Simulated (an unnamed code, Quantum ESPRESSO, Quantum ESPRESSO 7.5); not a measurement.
## Work function of K(100), 7 layers

Wanted: work functions and the surface dipole of K(100), 7 layers at several levels, with their cost.

Method: plane-wave DFT, PBE, GBRV ultrasoft pseudopotentials (geometry and cross-check by the unnamed code with PAW datasets; geometry under PBE), in Quantum ESPRESSO 7.5.

**Measured values to reproduce.**

For K (polycrystalline sample, no single face), “Anisotropic work function of elemental crystals” (2019, arxiv:1902.07811) quotes earlier work: work function, loosely compared (polycrystalline sample, no single face) 2.29 eV.

### Step 1. The starting structure

The cell holds 7 atoms: 7 K. Cell: a = 5.230 Å, b = 5.230 Å, c = 31.690 Å, α = 90.0°, β = 90.0°, γ = 90.0°. It derives from K. Vacuum lies along c.

### Step 2. Relaxation with the unnamed code

The geometry comes first, from a plane-wave PAW code, so that the later runs on this slab share one structure.

The input, input.yaml:

```yaml
crystal:
  lattice:
    - [5.23, 0.0, 0.0]
    - [0.0, 5.23, 0.0]
    - [0.0, 0.0, 31.69]
  atoms:
    - { symbol: K, position: [0.0, 0.0, 0.2524455664] }
    - { symbol: K, position: [0.5, 0.5, 0.3349637109] }
    - { symbol: K, position: [0.0, 0.0, 0.4174818555] }
    - { symbol: K, position: [0.5, 0.5, 0.5] }
    - { symbol: K, position: [0.0, 0.0, 0.5825181445] }
    - { symbol: K, position: [0.5, 0.5, 0.6650362891] }
    - { symbol: K, position: [0.0, 0.0, 0.7475544336] }
kpoints:
  mp_grid: { grid: [4, 4, 1] }
hamiltonian:
  xc: pbe
scf:
  occupations: { method: fermi_dirac, width: 0.1 }
  convergence: { dr2_threshold: 1.0e-08 }
efield:
  axis: 3
  dipole_correction: true
  ramp_position: 0.97
  ramp_width: 0.04
relax:
  f_tol: 0.01
  constraints: [{ sites: [2, 3, 4] }]
output:
  write_potential: true
  write_density: true
  volumetric_format: npy
```

Command:

```console
dft run input.yaml --threads 4 --pin off --max-ram 8192MiB --backend cpu --events-out ev --progress --plain --runs-dir out
```

Numbers of over 12 decimals in the logs are rounded to 6 here.

The log of the run:

```text
Engine: dft, aarch64-unknown-linux-gnu
Pseudopotentials: kind: paw
Pseudopotential: K, paw, valence charge 9, recommended cutoff 420 eV (normal), K.paw
Functional definition: PBE
  parameter kappa = 0.804
  parameter beta = 0.066725
  exchange = pbe_x(kappa = kappa, mu = beta*pi^2/3)
  correlation = pbe_c(beta = beta)
Crystal: 7 atoms, lattice volume = 866.813 Å³
Basis set: ecut = 420 eV, 17041 PW (Γ), exchange–correlation on 72×72×432 points (8 copies of the dense FFT grid, shifted against one another)
Bands: 39, of which v1, the nominal top of the filled ones, is band 32 counted from 1 (31 counted from 0)
Symmetry: 8 space group operations
k-points: 6 of 16
Non-local potential: K, projectors of the file, l = 0: 3, l = 1: 2, l = 2: 2
PAW form: soft (Blöchl's): semilocal exchange-correlation on the pseudo side does not see the compensation charge
PAW one-centre angular grid: K, 110 points (default); XC on 64 Gauss nodes
Initial density: superposition of atomic densities (neutral atoms: chi_scale 0, normalization atom), corrected by the library's trained network
Initial wavefunctions: pseudopotential atomic-orbital guess
Functional: x = pbe(κ = 0.804, μ = 0.219515), c = pbe(β = 0.066725)
SCF iter   1: F=—  HF=-10764.150393 eV  |F-HF|=—  |Δ(HF+E_count)|=         —  Δρ=4.79e-4  dr2=2.73e-2  ethr=1.77e-3  p=0.000 e·Å  D=9.95e-5 V/Å  ΔV_dip=-0.00 eV  dr2_dipole=4.59e-5  V_vac-E_F(+/−)=2.31/2.31 eV  ⟨swp⟩=13.0  Hψ=1244  notcnv=0
efield: sawtooth ramp at fractional position 0.9700 (set: `efield.ramp_position`, or a place that a band, a saddle search or an elastic batch's reference lends), width 0.0400; the density the first Hamiltonian is built on has a dipole p = 0.000 e·Å; the dipole correction subtracts the counter field D = 9.95e-5 V/Å, which shifts the + side's vacuum level by -0.00 eV against the − side's; the planar-averaged density in the ramp window peaks in size at 2.4e-5 e/Å³
preconditioner: auto → LDOS  [metal: Δε(μ)=0.033 eV  Ē_g=1.775 eV  σ=0.100 eV  W_gap=0.08  n_scr=88 (ndim 8)  ℏωp=3.3 eV  f_vac=0.379  D(μ)=6.79/eV (n_scr^D=12)  β→1.0]
SCF iter   2: F=—  HF=-10764.152594 eV  |F-HF|=—  |Δ(HF+E_count)|=   2.20e-3  Δρ=2.61e-4  dr2=1.85e-3  ethr=4.34e-5  p=0.000 e·Å  D=3.13e-5 V/Å  ΔV_dip=-0.00 eV  dr2_dipole=3.15e-7  V_vac-E_F(+/−)=2.27/2.27 eV  ⟨swp⟩=2.2  Hψ=322  notcnv=0
SCF iter   3: F=—  HF=-10764.152771 eV  |F-HF|=—  |Δ(HF+E_count)|=   1.77e-4  Δρ=2.81e-4  dr2=7.53e-4  ethr=2.94e-6  p=0.000 e·Å  D=1.74e-5 V/Å  ΔV_dip=-0.00 eV  dr2_dipole=4.68e-9  V_vac-E_F(+/−)=2.25/2.25 eV  ⟨swp⟩=2.2  Hψ=397  notcnv=0
SCF iter   4: F=—  HF=-10764.152540 eV  |F-HF|=—  |Δ(HF+E_count)|=   2.31e-4  Δρ=3.44e-5  dr2=4.25e-5  ethr=1.19e-6  p=0.000 e·Å  D=1.54e-5 V/Å  ΔV_dip=-0.00 eV  dr2_dipole=8.07e-8  V_vac-E_F(+/−)=2.25/2.25 eV  ⟨swp⟩=2.0  Hψ=380  notcnv=0
SCF iter   5: F=—  HF=-10764.152493 eV  |F-HF|=—  |Δ(HF+E_count)|=   4.71e-5  Δρ=1.48e-5  dr2=2.53e-6  ethr=6.75e-8  p=0.000 e·Å  D=1.90e-5 V/Å  ΔV_dip=-0.00 eV  dr2_dipole=1.30e-9  V_vac-E_F(+/−)=2.25/2.25 eV  ⟨swp⟩=2.3  Hψ=344  notcnv=0
SCF iter   6: F=—  HF=-10764.152699 eV  |F-HF|=—  |Δ(HF+E_count)|=   2.07e-4  Δρ=4.02e-6  dr2=2.43e-7  ethr=4.02e-9  p=0.000 e·Å  D=1.87e-5 V/Å  ΔV_dip=-0.00 eV  dr2_dipole=7.12e-10  V_vac-E_F(+/−)=2.25/2.25 eV  ⟨swp⟩=2.0  Hψ=407  notcnv=0
SCF iter   7: F=—  HF=-10764.152699 eV  |F-HF|=—  |Δ(HF+E_count)|=   3.49e-8  Δρ=1.05e-6  dr2=5.46e-8  ethr=3.86e-10  p=0.000 e·Å  D=1.85e-5 V/Å  ΔV_dip=-0.00 eV  dr2_dipole=6.14e-13  V_vac-E_F(+/−)=2.25/2.25 eV  ⟨swp⟩=2.3  Hψ=412  notcnv=0
SCF iter   8: F=-10764.152699 eV  HF=-10764.152699 eV  |F-HF|=8.07e-9  |Δ(HF+E_count)|=   7.02e-9  Δρ=7.27e-7  dr2=9.25e-9  ethr=1.59e-11  p=0.000 e·Å  D=1.84e-5 V/Å  ΔV_dip=-0.00 eV  dr2_dipole=2.32e-12  V_vac-E_F(+/−)=2.25/2.25 eV  ⟨swp⟩=8.2  Hψ=1614  notcnv=0
SCF 1 converged in 8 iterations: F = -10764.152699 eV  dr2 = 9.25e-9
  greatest PAW one-centre occupation: 0.988 electrons in one spin orbital (limit 2), on the K atom at site 2 (counted from 0), in its partial waves of l = 0
relax step   1: F+E_penalty+E_count = -10764.15269945 eV  Δ(F+E_penalty+E_count) = +0.000e0 eV  max|allowed force component| = 3.447e-2 eV/Å  Δτ_max = 0.0000 Å  (8 SCF iters, accepted)
Initial density: handed on by an earlier stage of this run
Initial wavefunctions: those handed on with the density
iter 1 solved again at ethr=2.02e-7 eV; its pass at ethr=3.10e-3 eV (dr2=1.28e-4 eV) is discarded
SCF iter   1: F=—  HF=-10764.153200 eV  |F-HF|=—  |Δ(HF+E_count)|=         —  Δρ=1.89e-5  dr2=1.17e-4  ethr=2.02e-7  p=0.000 e·Å  D=1.84e-5 V/Å  ΔV_dip=-0.00 eV  dr2_dipole=2.80e-12  V_vac-E_F(+/−)=2.25/2.25 eV  ⟨swp⟩=2.7  Hψ=678  notcnv=0
efield: sawtooth ramp at fractional position 0.9700 (set: `efield.ramp_position`, or a place that a band, a saddle search or an elastic batch's reference lends), width 0.0400; the density the first Hamiltonian is built on has a dipole p = 0.000 e·Å; the dipole correction subtracts the counter field D = 1.84e-5 V/Å, which shifts the + side's vacuum level by -0.00 eV against the − side's; the planar-averaged density in the ramp window peaks in size at 8.3e-6 e/Å³
preconditioner: auto → LDOS  [metal: Δε(μ)=0.037 eV  Ē_g=1.771 eV  σ=0.100 eV  W_gap=0.09  n_scr=88 (ndim 8)  ℏωp=3.3 eV  f_vac=0.382  D(μ)=6.93/eV (n_scr^D=16)  β→1.0]
SCF iter   2: F=—  HF=-10764.153202 eV  |F-HF|=—  |Δ(HF+E_count)|=   1.65e-6  Δρ=9.77e-6  dr2=4.73e-6  ethr=1.86e-7  p=0.000 e·Å  D=1.84e-5 V/Å  ΔV_dip=-0.00 eV  dr2_dipole=1.13e-12  V_vac-E_F(+/−)=2.25/2.25 eV  ⟨swp⟩=1.2  Hψ=235  notcnv=0
SCF iter   3: F=—  HF=-10764.153358 eV  |F-HF|=—  |Δ(HF+E_count)|=   1.56e-4  Δρ=8.79e-6  dr2=6.71e-7  ethr=7.51e-9  p=0.000 e·Å  D=1.84e-5 V/Å  ΔV_dip=-0.00 eV  dr2_dipole=1.66e-12  V_vac-E_F(+/−)=2.25/2.25 eV  ⟨swp⟩=2.2  Hψ=339  notcnv=0
SCF iter   4: F=—  HF=-10764.153358 eV  |F-HF|=—  |Δ(HF+E_count)|=   1.83e-7  Δρ=2.31e-6  dr2=1.00e-7  ethr=1.07e-9  p=0.000 e·Å  D=1.84e-5 V/Å  ΔV_dip=-0.00 eV  dr2_dipole=7.95e-14  V_vac-E_F(+/−)=2.25/2.25 eV  ⟨swp⟩=2.2  Hψ=424  notcnv=0
SCF iter   5: F=-10764.153358 eV  HF=-10764.153358 eV  |F-HF|=4.01e-9  |Δ(HF+E_count)|=   1.94e-8  Δρ=4.20e-7  dr2=7.80e-9  ethr=1.59e-11  p=0.000 e·Å  D=1.84e-5 V/Å  ΔV_dip=-0.00 eV  dr2_dipole=8.74e-14  V_vac-E_F(+/−)=2.25/2.25 eV  ⟨swp⟩=7.2  Hψ=1457  notcnv=0
SCF 2 converged in 5 iterations: F = -10764.153358 eV  dr2 = 7.80e-9
relax step   2: F+E_penalty+E_count = -10764.15335781 eV  Δ(F+E_penalty+E_count) = -6.584e-4 eV  max|allowed force component| = 3.010e-2 eV/Å  Δτ_max = 0.0110 Å  (5 SCF iters, accepted)
[...]
SCF iter   3: F=—  HF=-10764.155162 eV  |F-HF|=—  |Δ(HF+E_count)|=   2.06e-5  Δρ=1.87e-5  dr2=1.30e-5  ethr=4.86e-7  p=0.000 e·Å  D=1.93e-5 V/Å  ΔV_dip=-0.00 eV  dr2_dipole=1.72e-11  V_vac-E_F(+/−)=2.25/2.25 eV  ⟨swp⟩=1.5  Hψ=237  notcnv=0
SCF iter   4: F=—  HF=-10764.155089 eV  |F-HF|=—  |Δ(HF+E_count)|=   7.26e-5  Δρ=1.95e-5  dr2=4.16e-6  ethr=2.06e-8  p=0.000 e·Å  D=1.93e-5 V/Å  ΔV_dip=-0.00 eV  dr2_dipole=1.17e-11  V_vac-E_F(+/−)=2.25/2.25 eV  ⟨swp⟩=2.8  Hψ=385  notcnv=0
SCF iter   5: F=—  HF=-10764.155304 eV  |F-HF|=—  |Δ(HF+E_count)|=   2.15e-4  Δρ=2.92e-6  dr2=9.17e-7  ethr=6.60e-9  p=0.000 e·Å  D=1.93e-5 V/Å  ΔV_dip=-0.00 eV  dr2_dipole=6.90e-12  V_vac-E_F(+/−)=2.25/2.25 eV  ⟨swp⟩=2.0  Hψ=386  notcnv=0
SCF iter   6: F=—  HF=-10764.155304 eV  |F-HF|=—  |Δ(HF+E_count)|=   3.70e-8  Δρ=1.12e-6  dr2=2.26e-7  ethr=1.46e-9  p=0.000 e·Å  D=1.93e-5 V/Å  ΔV_dip=-0.00 eV  dr2_dipole=4.08e-13  V_vac-E_F(+/−)=2.25/2.25 eV  ⟨swp⟩=1.8  Hψ=248  notcnv=0
SCF iter   7: F=—  HF=-10764.155304 eV  |F-HF|=—  |Δ(HF+E_count)|=   7.06e-9  Δρ=6.46e-7  dr2=2.18e-8  ethr=3.58e-10  p=0.000 e·Å  D=1.93e-5 V/Å  ΔV_dip=-0.00 eV  dr2_dipole=1.37e-13  V_vac-E_F(+/−)=2.25/2.25 eV  ⟨swp⟩=1.3  Hψ=236  notcnv=0
SCF iter   8: F=-10764.155304 eV  HF=-10764.155304 eV  |F-HF|=2.10e-9  |Δ(HF+E_count)|=   2.63e-9  Δρ=1.17e-7  dr2=2.38e-9  ethr=1.59e-11  p=0.000 e·Å  D=1.93e-5 V/Å  ΔV_dip=-0.00 eV  dr2_dipole=9.01e-15  V_vac-E_F(+/−)=2.25/2.25 eV  ⟨swp⟩=9.8  Hψ=1390  notcnv=0
SCF 3 converged in 8 iterations: F = -10764.155304 eV  dr2 = 2.38e-9
relax step   3: F+E_penalty+E_count = -10764.15530392 eV  Δ(F+E_penalty+E_count) = -1.946e-3 eV  max|allowed force component| = 6.263e-3 eV/Å  Δτ_max = 0.0473 Å  (8 SCF iters, accepted)
SCF iter   1: F=—  HF=-10764.155328 eV  |F-HF|=—  |Δ(HF+E_count)|=         —  Δρ=4.43e-5  dr2=5.29e-4  ethr=1.13e-5  p=0.000 e·Å  D=1.93e-5 V/Å  ΔV_dip=-0.00 eV  dr2_dipole=4.51e-12  V_vac-E_F(+/−)=2.25/2.25 eV  ⟨swp⟩=2.7  Hψ=402  notcnv=0
efield: sawtooth ramp at fractional position 0.9700 (set: `efield.ramp_position`, or a place that a band, a saddle search or an elastic batch's reference lends), width 0.0400; the density the first Hamiltonian is built on has a dipole p = 0.000 e·Å; the dipole correction subtracts the counter field D = 1.93e-5 V/Å, which shifts the + side's vacuum level by -0.00 eV against the − side's; the planar-averaged density in the ramp window peaks in size at 8.7e-6 e/Å³
preconditioner: auto → LDOS  [metal: Δε(μ)=0.036 eV  Ē_g=1.773 eV  σ=0.100 eV  W_gap=0.09  n_scr=88 (ndim 8)  ℏωp=3.3 eV  f_vac=0.381  D(μ)=6.84/eV (n_scr^D=12)  β→1.0]
SCF iter   2: F=—  HF=-10764.155311 eV  |F-HF|=—  |Δ(HF+E_count)|=   1.69e-5  Δρ=2.53e-5  dr2=2.27e-5  ethr=8.40e-7  p=0.000 e·Å  D=1.89e-5 V/Å  ΔV_dip=-0.00 eV  dr2_dipole=3.61e-12  V_vac-E_F(+/−)=2.24/2.25 eV  ⟨swp⟩=1.0  Hψ=282  notcnv=0
SCF iter   3: F=—  HF=-10764.155226 eV  |F-HF|=—  |Δ(HF+E_count)|=   8.46e-5  Δρ=1.69e-5  dr2=3.32e-6  ethr=3.61e-8  p=0.000 e·Å  D=1.90e-5 V/Å  ΔV_dip=-0.00 eV  dr2_dipole=3.36e-12  V_vac-E_F(+/−)=2.24/2.25 eV  ⟨swp⟩=2.3  Hψ=404  notcnv=0
SCF iter   4: F=—  HF=-10764.155437 eV  |F-HF|=—  |Δ(HF+E_count)|=   2.11e-4  Δρ=8.87e-6  dr2=1.20e-6  ethr=5.26e-9  p=0.000 e·Å  D=1.89e-5 V/Å  ΔV_dip=-0.00 eV  dr2_dipole=2.08e-12  V_vac-E_F(+/−)=2.25/2.25 eV  ⟨swp⟩=2.2  Hψ=384  notcnv=0
SCF iter   5: F=—  HF=-10764.155437 eV  |F-HF|=—  |Δ(HF+E_count)|=   1.18e-7  Δρ=1.32e-6  dr2=7.45e-8  ethr=1.91e-9  p=0.000 e·Å  D=1.90e-5 V/Å  ΔV_dip=-0.00 eV  dr2_dipole=6.85e-13  V_vac-E_F(+/−)=2.25/2.25 eV  ⟨swp⟩=2.0  Hψ=392  notcnv=0
SCF iter   6: F=-10764.155437 eV  HF=-10764.155437 eV  |F-HF|=7.36e-9  |Δ(HF+E_count)|=   1.40e-8  Δρ=7.03e-7  dr2=9.59e-9  ethr=1.59e-11  p=0.000 e·Å  D=1.90e-5 V/Å  ΔV_dip=-0.00 eV  dr2_dipole=6.17e-13  V_vac-E_F(+/−)=2.25/2.25 eV  ⟨swp⟩=9.0  Hψ=1478  notcnv=0
SCF 4 converged in 6 iterations: F = -10764.155437 eV  dr2 = 9.59e-9
  greatest PAW one-centre occupation: 0.988 electrons in one spin orbital (limit 2), on the K atom at site 4 (counted from 0), in its partial waves of l = 0
relax step   4: F+E_penalty+E_count = -10764.15543716 eV  Δ(F+E_penalty+E_count) = -1.332e-4 eV  max|allowed force component| = 1.081e-3 eV/Å  Δτ_max = 0.0191 Å  (6 SCF iters, accepted)
NSCF: frozen V_eff on 6 k-points
the band table was solved once a step of the walk had ended and its energy, with any forces and stress, was formed, with the checks that follow a solve (1124 applications of the Hamiltonian). They found nothing against the state; the energy, forces and stress were not computed again (output.eigenvalues in the input reference)
WARN: The output density's exchange-correlation potential varies sharply where the density is thin. Do not read a vacuum level from v_tot or v_xc, or from such a field of the output density. On a cell that repeats whose density bears no net charge and no dipole along the vacuum's axis use v_es (v_loc + v_h of the components); under efield.dipole_correction with no amplitude use v_es + v_field, which holds any externa [...]
SCF converged after 6 iterations
Free energy (F): -10764.155437 eV
Harris-Foulkes:  -10764.155437 eV  (|F-HF|=7.36e-9)
Internal energy: -10763.939068 eV  (E = F + TS)
E sigma→0 (E₀):  -10764.047252 eV
Entropy (-TS):   -0.216369 eV (-30.910 meV/atom)
Fermi energy:    0.150287 eV
Dipole field:    D = 0.000018 V/Å  (p = 0.000088 e·Å, saw-weighted, corrected)
Work function:   Φ+ = 2.2463 eV   Φ− = 2.2470 eV
Levels:          The Fermi level and band energies are counted from a zero that moves with the ramp; work functions are not
--- Per-component energies (eV) ---
  E_band       = -1102.235270
  E_kinetic    = 1765.274638
  E_local      = -18030.982159  (includes V_loc(G=0)·N_el)
  E_nonlocal   = 90.577756
  E_hartree    = 8207.972730
  E_xc         = -935.938306
  E_vxc        = -1140.790619  (∫ρ·V_xc dr)
  E_paw        = -5472.929031  (= ΣΔE_a)
  E_vpaw       = -202.267691  (= ΣTr[D̂ρ^β])
  E_aug_tail   = -0.000023  (compensation charges beyond the density's cutoff)
  E_efield     = 0.000000  (sawtooth field / dipole correction)
  E_vefield    = -0.000369  (∫n·V_field dr)
  E_ewald      = 3612.085329
  E_smearing   = -0.216369  (= −TS)
  E_closure    = 0.000000  (closes the sum)
  Σ components = -10764.155437   (vs F -10764.155437, Δ=0.00e0)
--- Forces (eV/Å), atoms counted from 1 ---
  atom   1  K      0.00000000    -0.00000000     0.00108125
  atom   2  K      0.00000000    -0.00000000     0.00031494
  atom   3  K      0.00000000    -0.00000000     0.00171182
  atom   4  K     -0.00000000     0.00000000    -0.00000037
  atom   5  K     -0.00000000     0.00000000    -0.00171153
  atom   6  K     -0.00000000     0.00000000    -0.00031492
  atom   7  K     -0.00000000     0.00000000    -0.00108126
  max |Σ_I F_I| component: 6.29e-8 eV/Å
--- Band table (eV; the first three rows and the last of 6) ---
  k-point 0: bands = [... 28 lower, -1.8939, -1.6221, -1.1785, -0.5988, 0.0467, 0.6913, 1.2852, 1.8331, ... 3 higher]
  k-point 1: bands = [... 28 lower, -1.5038, -1.2409, -0.8121, -0.2488, 0.3775, 0.9936, 1.0850, 1.3069, ... 3 higher]
  k-point 2: bands = [... 28 lower, -0.4173, -0.4080, -0.1903, -0.1575, 0.1866, 0.2330, 0.6142, 0.8560, ... 3 higher]
  k-point 5: bands = [... 28 lower, 0.7338, 0.7682, 0.9604, 0.9604, 0.9852, 1.0739, 1.1073, 1.1073, ... 3 higher]
--- Relaxed structure (4 steps of the walk, 4 accepted, 0 SCFs on fresh bases) ---
  F+E_penalty+E_count = -10764.15543716 eV   max|allowed force component| = 1.081e-3 eV/Å
  atoms:
    - { symbol: K, position: [0, 0, 0.252364] }
    - { symbol: K, position: [0.500000, 0.500000, 0.337408] }
    - { symbol: K, position: [0.0, 0.0, 0.417482] }
    - { symbol: K, position: [0.500000, 0.500000, 0.5] }
    - { symbol: K, position: [0.0, 0.0, 0.5825181445] }
    - { symbol: K, position: [0.500000, 0.500000, 0.662592] }
    - { symbol: K, position: [0, 0, 0.747636] }
```

It took 12 s on 4 threads of Arm Neoverse V2, shared host; peak memory 0.99 GiB; 45 s of CPU time.

Step by step:

```csv
step,energy less that of the first step (eV),largest force component (eV/Å)
1,0.0000,0.0345
2,-0.0007,0.0301
3,-0.0026,0.0063
4,-0.0027,0.0011
```

Forces are held to the 8 operations that the run works with; a distortion that breaks them can't arise in this run.

The atoms that moved most (Å):

```csv
atom,dx,dy,dz,length
K6,0.000,0.000,-0.077,0.077
K2,0.000,0.000,0.077,0.077
```

 Held were the atoms numbered 3, 4 and 5; the forces quoted are those on the free ones.

Read from the output:

- free energy: -10764.1554 eV
- energy at zero smearing: -10764.0473 eV
- smearing term TS: 0.2164 eV
- Fermi energy: 0.1503 eV
- symmetry operations: 8
- work function of the upper face: 2.246 eV
- work function of the lower face: 2.247 eV
- dipole along the normal: 8.84e-5 e·Å

[end of part 1 of 6]

[Logs are printed without paths, hosts, clocks, repeated set-up lines and the standing remarks that a program may print on its own settings, such as how far it seeks lower states.]

[Hosts, paths, dates, database ids (printed as entryN), source tags and the programs' standing remarks are cut or masked in the printed files.]

[Maps of the electrostatic potential energy from the unnamed code leave out the sawtooth potential of an applied field or a dipole correction, so their vacuum need not be flat; planar profiles and work functions include it.]
